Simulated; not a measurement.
Crystal: Cu.

```xyz
2
Lattice="1.2185 -3.9764 0.0000 1.2185 3.9764 0.0000 0.0000 0.0000 2.4755" Properties=species:S:1:pos:R:3 pbc="T T T"
Cu    1.2185   -2.9118    1.8566
Cu    1.2185    2.9118    0.6189
```

This isn't the form of Cu at room conditions, which is fcc.

Base run:

```yaml
Program: an electronic-structure code
Functional: r2SCAN
Potentials_or_basis: all-electron LAPW, scalar-relativistic
Cutoff: 329 eV
Density_cutoff: 1318 eV
Basis_error_allowed: 0.001 eV/atom
k_mesh: 11 × 11 × 11
Occupations: fermi-dirac, width 0.05 eV
Spin: no spin polarisation
```

Its results: pressure 0.2 GPa; largest force 0.006 eV/Å.

The run is repeated on the same cell with these changes: functional from r2SCAN to PBEsol. What comes out?

Pressure -1.5 GPa; largest force 0.005 eV/Å.

Not every run made on this cell is shown here.

Of two timed runs behind this (inputs of 2 atoms), the shorter took 51 s of wall time and the longer 1.8 min, on one thread of AMD EPYC 7R43 (Zen 3) or Intel Xeon at 2.5 GHz (Skylake/Cascade Lake). The hosts were shared, and the program was a development build.
